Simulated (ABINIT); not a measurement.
# SiC (Moissanite 3C) (F-43m) in ABINIT: a series of runs, part 2 of 2

ABINIT 10.8.3 (patched build). Earlier steps stand in the parts before.

### 3 Relaxation of cell and atoms, PBEsol

Input file run.abi:

```
# Pseudopotentials
pp_dirpath "./"
pseudos "Si.upf, C.upf"

# Structure
acell 3*1.0 Angstrom
rprim
     0.0000000000     2.1790000000     2.1790000000
     2.1790000000     0.0000000000     2.1790000000
     2.1790000000     2.1790000000     0.0000000000
ntypat 2
znucl 14 6
natom 2
typat 1 2
chkprim 0
chksymtnons 0
tolsym 1.0e-6
xred
            0.0            0.0            0.0
            3/4            3/4            3/4

# Plane-wave basis
ecut 1115.666836 eV
ecutsm 0.5

# k points
kptopt 1
ngkpt 8 8 8
nshiftk 1
shiftk 0.0 0.0 0.0

# Exchange and correlation
ixc -116133

# Bands and occupations
nband 8
occopt 3
tsmear 0.05 eV

# SCF cycle
nstep 80
tolvrs 1.0e-12

# Output
iomode 3
prteig 0
prtebands 0
prtwf 0
prtden 0

# Relaxation
ionmov 2
optcell 2
ntime 50
tolmxf 2.0e-5
dilatmx 1.08
```

Potentials or basis: PseudoDojo NC SR PBEsol v0.4.1 standard.

Launch:

```bash
abinit run.abi > log 2>&1
```

run.abo:

```text
.Version 10.8.3 of ABINIT
 Symmetries : space group F-4 3 m (#216); Bravais cF (face-center cubic)
================================================================================
 Values of the parameters that define the memory need of the present run
     intxc =       0    ionmov =       2      iscf =       7    lmnmax =       6
     lnmax =       6     mgfft =      40  mpssoang =       3    mqgrid =    3001
     natom =       2  nloc_mem =       1    nspden =       1   nspinor =       1
    nsppol =       1      nsym =      24    n1xccc =    2501    ntypat =       2
    occopt =       3   xclevel =       2
       mpw =        2221          nfft =       64000          nkpt =          29
================================================================================
================================================================================

--------------------------------------------------------------------------------
------------- Echo of variables that govern the present computation ------------
--------------------------------------------------------------------------------
 -outvars: echo values of preprocessed input variables --------
            acell      1.8897261259E+00  1.8897261259E+00  1.8897261259E+00 Bohr
              amu      2.80855000E+01  1.20110000E+01
          chkprim           0
      chksymtnons           0
          dilatmx      1.08000000E+00
             ecut      4.10000000E+01 Hartree
           ecutsm      5.00000000E-01 Hartree
           ionmov           2
              ixc     -116133
         kptrlatt        8    0    0      0    8    0      0    0    8
          kptrlen      4.65866071E+01
            natom           2
            nband           8
            ngfft          40      40      40
             nkpt          29
            nstep          80
             nsym          24
            ntime          50
           ntypat           2
           occopt           3
          optcell           2
           prtden           0
        prtebands           0
           prteig           0
            prtwf           0
            rprim      0.0000000000E+00  2.1790000000E+00  2.1790000000E+00
                       2.1790000000E+00  0.0000000000E+00  2.1790000000E+00
                       2.1790000000E+00  2.1790000000E+00  0.0000000000E+00
          spgroup         216
           tolmxf      2.00000000E-05
           tolsym      1.00000000E-06
           tolvrs      1.00000000E-12
           tsmear      1.83746611E-03 Hartree
            typat      1  2
           xangst      0.0000000000E+00  0.0000000000E+00  0.0000000000E+00
                       3.2685000000E+00  3.2685000000E+00  3.2685000000E+00
            xcart      0.0000000000E+00  0.0000000000E+00  0.0000000000E+00
                       6.1765698425E+00  6.1765698425E+00  6.1765698425E+00
             xred      0.0000000000E+00  0.0000000000E+00  0.0000000000E+00
                       7.5000000000E-01  7.5000000000E-01  7.5000000000E-01
            znucl       14.00000    6.00000

================================================================================

 chkinp: Checking input parameters for consistency.

================================================================================
== DATASET  1 ==================================================================

--- !DatasetInfo
iteration_state: {dtset: 1, }
dimensions: {natom: 2, nkpt: 29, mband: 8, nsppol: 1, nspinor: 1, nspden: 1, mpw: 2221, }
cutoff_energies: {ecut:  41.0, pawecutdg:  -1.0, }
electrons: {nelect:   8.00000000E+00, charge:   0.00000000E+00, occopt:   3.00000000E+00, tsmear:   1.83746611E-03, }
meta: {optdriver: 0, ionmov: 2, optcell: 2, iscf: 7, paral_kgb: 0, }
...

 Real(R)+Recip(G) space primitive vectors, cartesian coordinates (Bohr,Bohr^-1):
[... 217 lines left out ...]
 Total energy (etotal) [Ha]= -1.02560532465419E+01

 Difference of energy with previous step (new-old):
           Absolute (Ha)=-3.87353E-08
           Relative     =-3.77682E-09

--- Iteration: ( 3/50) Internal Cycle: (1/1)
--------------------------------------------------------------------------------

---SELF-CONSISTENT-FIELD CONVERGENCE--------------------------------------------
[... 72 lines left out ...]
 Real space primitive translations (rprimd) [bohr]
  0.00000000000000E+00  4.11731673807915E+00  4.11731673807915E+00
  4.11731673807915E+00  0.00000000000000E+00  4.11731673807915E+00
  4.11731673807915E+00  4.11731673807915E+00  0.00000000000000E+00
 Unitary Cell Volume (ucvol) [Bohr^3]=  1.39595953375859E+02
 Angles (23,13,12)= [degrees]
  6.00000000000000E+01  6.00000000000000E+01  6.00000000000000E+01
 Lengths [Bohr]
  5.82276517157729E+00  5.82276517157729E+00  5.82276517157729E+00
 Stress tensor in cartesian coordinates (strten) [Ha/bohr^3]
  4.35575348359252E-10  0.00000000000000E+00  0.00000000000000E+00
  0.00000000000000E+00  4.35575350093975E-10  0.00000000000000E+00
  0.00000000000000E+00  0.00000000000000E+00  4.35575348359252E-10
 Total energy (etotal) [Ha]= -1.02560532512064E+01

 Difference of energy with previous step (new-old):
           Absolute (Ha)=-4.66443E-09
           Relative     =-4.54798E-10

 At Broyd/MD step   3, gradients are converged :
  max grad (force/stress) = 4.3558E-08 < tolmxf= 2.0000E-05 ha/bohr (free atoms)

================================================================================

 ----iterations are completed or convergence reached----

 Mean square residual over all n,k,spin=   33.206E-12; max=  73.814E-10
 reduced coordinates (array xred) for    2 atoms
       0.000000000000      0.000000000000      0.000000000000
       0.750000000000      0.750000000000      0.750000000000
 rms dE/dt=  0.0000E+00; max dE/dt=  0.0000E+00; dE/dt below (all hartree)
    1       0.000000000000      0.000000000000      0.000000000000
    2       0.000000000000      0.000000000000      0.000000000000

 cartesian coordinates (angstrom) at end:
    1      0.00000000000000     0.00000000000000     0.00000000000000
    2      3.26818527957427     3.26818527957427     3.26818527957427

 cartesian forces (hartree/bohr) at end:
    1     -0.00000000000000    -0.00000000000000    -0.00000000000000
    2     -0.00000000000000    -0.00000000000000    -0.00000000000000
 frms,max,avg= 0.0000000E+00 0.0000000E+00   0.000E+00  0.000E+00  0.000E+00 h/b

 cartesian forces (eV/Angstrom) at end:
    1     -0.00000000000000    -0.00000000000000    -0.00000000000000
    2     -0.00000000000000    -0.00000000000000    -0.00000000000000
 frms,max,avg= 0.0000000E+00 0.0000000E+00   0.000E+00  0.000E+00  0.000E+00 e/A
 length scales=  5.822765171577  5.822765171577  5.822765171577 bohr
              =  3.081274631148  3.081274631148  3.081274631148 angstroms
 Fermi (or HOMO) energy (hartree) =   0.28253   Average Vxc (hartree)=  -0.42016
 Eigenvalues (hartree) for nkpt=  29  k points:
 kpt#   1, nband=  8, wtk=  0.00195, kpt=  0.0000  0.0000  0.0000 (reduced coord)
  -0.30775    0.25955    0.25955    0.25955    0.48657    0.52553    0.52553    0.52553
      occupation numbers for kpt#   1
   2.00000    1.99999    1.99999    1.99999    0.00000    0.00000    0.00000    0.00000
 prteigrs : prtvol=0 or 1, do not print more k-points.

--- !EnergyTerms
iteration_state     : {dtset: 1, itime: 3, icycle: 1, }
comment             : Components of total free energy in Hartree
kinetic             :  5.86995370910246E+00
hartree             :  1.14618908526223E+00
xc                  : -3.75360424521555E+00
Ewald energy        : -1.04666186972148E+01
psp_core            :  6.99950319232398E-01
local_psp           : -4.05124946489518E+00
non_local_psp       :  2.99326045289988E-01
internal            : -1.02560532484384E+01
'-kT*entropy'       : -2.76791560997467E-09
total_energy        : -1.02560532512064E+01
total_energy_eV     : -2.79081426377925E+02
band_energy         :  3.36098636226997E-01
...

 Cartesian components of stress tensor (hartree/bohr^3)
  sigma(1 1)=  4.35575348E-10  sigma(3 2)=  0.00000000E+00
  sigma(2 2)=  4.35575350E-10  sigma(3 1)=  0.00000000E+00
  sigma(3 3)=  4.35575348E-10  sigma(2 1)=  0.00000000E+00

-Cartesian components of stress tensor (GPa)         [Pressure= -1.2815E-05 GPa]
- sigma(1 1)=  1.28150692E-05  sigma(3 2)=  0.00000000E+00
- sigma(2 2)=  1.28150692E-05  sigma(3 1)=  0.00000000E+00
- sigma(3 3)=  1.28150692E-05  sigma(2 1)=  0.00000000E+00

== END DATASET(S) ==============================================================
================================================================================

 -outvars: echo values of variables after computation  --------
            acell      5.8227651716E+00  5.8227651716E+00  5.8227651716E+00 Bohr
           etotal     -1.0256053251E+01
            fcart     -0.0000000000E+00 -0.0000000000E+00 -0.0000000000E+00
                      -0.0000000000E+00 -0.0000000000E+00 -0.0000000000E+00
            rprim      0.0000000000E+00  7.0710678119E-01  7.0710678119E-01
                       7.0710678119E-01  0.0000000000E+00  7.0710678119E-01
                       7.0710678119E-01  7.0710678119E-01  0.0000000000E+00
           strten      4.3557534836E-10  4.3557535009E-10  4.3557534836E-10
                       0.0000000000E+00  0.0000000000E+00  0.0000000000E+00
           xangst      0.0000000000E+00  0.0000000000E+00  0.0000000000E+00
                       3.2681852796E+00  3.2681852796E+00  3.2681852796E+00
             xred      0.0000000000E+00  0.0000000000E+00  0.0000000000E+00
                       7.5000000000E-01  7.5000000000E-01  7.5000000000E-01
 Calculation completed.
```

What came out:

| Item | Value |
| --- | --- |
| Free energy | -279.0814 eV |
| Relaxed volume | 10.34 Å³/atom |
| Relaxed cell | a = 3.081 Å, b = 3.081 Å, c = 3.081 Å, α = 60.00°, β = 60.00°, γ = 60.00° |
| Space group after relaxing (to 0.05 Å) | F-43m (No. 216) |
| Energy gained by relaxing | 0.0 meV/atom |
| Ionic steps | 3 |
| Pressure after relaxing | 0.0 GPa |
| Band gap on the k mesh | 1.24 eV, indirect (least direct gap 4.46 eV) |

Final structure:
```yaml
crystal:
  lattice:
    - [0.00000, 2.17879, 2.17879]
    - [2.17879, 0.00000, 2.17879]
    - [2.17879, 2.17879, 0.00000]
  atoms:
    - { symbol: Si, position: [0.00000, 0.00000, 0.00000] }
    - { symbol: C, position: [0.75000, 0.75000, 0.75000] }
```

### 4 Single point, PBEsol (cell relaxed)

Input file run.abi:

```
pp_dirpath "./"
pseudos "Si.upf, C.upf"

acell 3*1.0
rprim
     0.0000000000     4.1173167421     4.1173167421
     4.1173167421     0.0000000000     4.1173167421
     4.1173167421     4.1173167421     0.0000000000
ntypat 2
znucl 14 6
natom 2
typat 1 2
xred
     0.0000000000     0.0000000000     0.0000000000
     0.7500000000     0.7500000000     0.7500000000
chkprim 0
chksymtnons 0
tolsym 1.0e-6

ecut 41.0

kptopt 1
ngkpt 8 8 8
nshiftk 1
shiftk 0.0 0.0 0.0

ixc -116133

nband 8
occopt 3
tsmear 0.05 eV

nstep 100
tolvrs 1.0e-10

iomode 3
prtwf 0
prteig 0
prtebands 0
prtden 1
prtvha 1
prtvclmb 1
prtpot 1
prtelf 1
```

Launch:

```bash
abinit run.abi > log 2>&1
```

Results (log left out):

```
Free energy                                           : -279.0815 eV
Pressure                                              : -0.1 GPa
Band gap on the k mesh                                : 1.24 eV, indirect (least direct gap 4.46 eV)
Valence electrons inside the program's atomic spheres : Si 1.92; C 4.20
```

Levels at points of the mesh, in eV from the valence-band top:
```
           k point  band 1  band 2  band 3  band 4  band 5  band 6  band 7  band 8
(0.00, 0.00, 0.00)  -15.44    0.00    0.00    0.00    6.18    7.24    7.24    7.24
(0.50, 0.00, 0.00)  -11.83   -8.61   -1.06   -1.06    5.37    7.14    7.14    9.92
(0.50, 0.50, 0.00)  -10.37   -7.85   -3.22   -3.22    1.24    4.20   13.92   13.92
```

A k mesh can miss the band edges.

### 5 The runs side by side

```tsv
task	cell	cutoff (eV)	cell freedom (optcell)	optimiser (ionmov)	cutoff smearing ecutsm (Ha)	force stop (Ha/bohr)	gap on the mesh (eV)	pressure (GPa)
single point	as given	1007	-	-	-	-	1.24	-0.4
relaxation of cell and atoms	relaxed	1116	2	2	0.5	2e-05	1.24	0.0
single point	cell relaxed	1116	-	-	-	-	1.24	-0.1
```

Alike in all rows: level PBEsol; potentials or basis PseudoDojo NC SR PBEsol v0.4.1 standard; no spin polarisation; k mesh 8 × 8 × 8; smearing fermi-dirac 0.05 eV.

Absolute energies hang on the potentials; compare differences alone.

### 6 Against experiment

Step 2. A measured gap of SiC is 2.4 eV (indirect; quoted in “Insight into the structural, elastic and electronic properties of a new orthorhombic 6O-SiC polytype”, 2020, pmc:7200658); the calculated 1.24 eV misses it by -1.16 eV. The value is that of PBEsol on a finite k mesh, which can miss the band edges, without temperature or zero-point motion. Semilocal functionals fall short of measured gaps as a rule.
